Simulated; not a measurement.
CdCu2GeSe4: band structure with PBEsol

**Measured values to compare with.**

From “Specific features of band structure and optical anisotropy of Cu2CdGeSe4 quaternary compounds”, 2013, arxiv:1311.6753, for a bulk crystal of CdCu2GeSe4 at 300 K: band gap 1.2 eV (direct).

Crystal: CdCu2GeSe4.

```xyz
8
Lattice="-2.8741 2.8741 5.5267 2.8741 -2.8741 5.5267 2.8741 2.8741 -5.5267" Properties=species:S:1:pos:R:3 pbc="T T T"
Cd    0.0000    0.0000    0.0000
Se    1.3192   -1.3192    4.0488
Se    1.3192    1.3192    7.0045
Se   -1.3192    1.3192    4.0488
Se    1.5549    1.5549    1.4778
Ge    0.0000    0.0000    5.5267
Cu    0.0000    2.8741    2.7633
Cu    2.8741    0.0000    2.7633
```

* Program: an electronic-structure code
* Task: band structure
* Functional: PBEsol
* Potentials or basis: all-electron LAPW, scalar-relativistic
* Cutoff: 306 eV (chosen from the basis error)
* Basis error allowed: 0.002 eV/atom
* k mesh: 7 × 7 × 7
* Occupations: fermi-dirac, width 0.05 eV
* Spin: no spin polarisation

```json
{
 "Pressure": "-0.3 GPa",
 "Largest force": "0.470 eV/Å",
 "Band gap along the path": "none (metal or under the smearing width)"
}
```

Forces in eV/Å, atoms in the order of the input:
```
Cd   0.000  0.000  0.000
Se   0.200 -0.200 -0.376
Se   0.200  0.200  0.376
Se  -0.200  0.200 -0.376
Se  -0.200 -0.200  0.376
Ge   0.000  0.000  0.000
Cu   0.000  0.000  0.000
Cu   0.000  0.000  0.000
```

Stress tensor (GPa, compression positive):
```
-0.42  0.00  0.00
 0.00 -0.42  0.00
 0.00  0.00 -0.09
```

Levels at the corners of the path, in eV from the Fermi level:
| point | band 89 | band 90 | band 91 | band 92 | band 93 | band 94 | band 95 | band 96 | band 97 | band 98 |
| --- | --- | --- | --- | --- | --- | --- | --- | --- | --- | --- |
| Γ | -1.80 | -1.75 | -0.23 | -0.10 | -0.09 | -0.09 | 1.63 | 2.74 | 2.87 | 3.40 |
| X | -1.51 | -1.27 | -0.66 | -0.47 | -0.42 | 0.36 | 1.85 | 2.15 | 3.78 | 4.18 |
| Y | -1.36 | -1.31 | -0.95 | -0.72 | -0.54 | 0.77 | 2.27 | 2.34 | 3.59 | 3.67 |
| S | -1.54 | -1.44 | -1.40 | -0.99 | -0.58 | 1.45 | 2.20 | 2.83 | 2.91 | 3.58 |
| Γ | -1.80 | -1.75 | -0.23 | -0.10 | -0.09 | -0.09 | 1.63 | 2.74 | 2.87 | 3.40 |
| Z | -1.78 | -1.51 | -1.36 | -0.83 | -0.83 | 1.35 | 1.92 | 1.92 | 2.17 | 2.27 |
| S1 | -1.54 | -1.44 | -1.40 | -0.99 | -0.58 | 1.45 | 2.20 | 2.83 | 2.91 | 3.58 |
| N | -1.48 | -1.42 | -1.15 | -0.93 | -0.85 | 1.50 | 2.76 | 2.91 | 3.32 | 3.92 |

Wall time 2.9 min on 4 threads of Intel(R) Xeon(R) Platinum 8259CL CPU @ 2.50GHz (Skylake/Cascade Lake), with other jobs on the host, peak memory 1.8 GiB.

Against the measured gap of CdCu2GeSe4, 1.2 eV (direct; 300 K; “Specific features of band structure and optical anisotropy of Cu2CdGeSe4 quaternary compounds”, 2013, arxiv:1311.6753), the calculated 0.00 eV is off by -1.20 eV. So large a miss can be the level of theory's own, or it may mean another phase, state or a wrong row. Spin-orbit coupling on Cd, Ge, Se is left out. The value is that of PBEsol, without temperature or zero-point motion. Semilocal functionals fall short of measured gaps as a rule.

Caveat: the run has no spin polarisation.
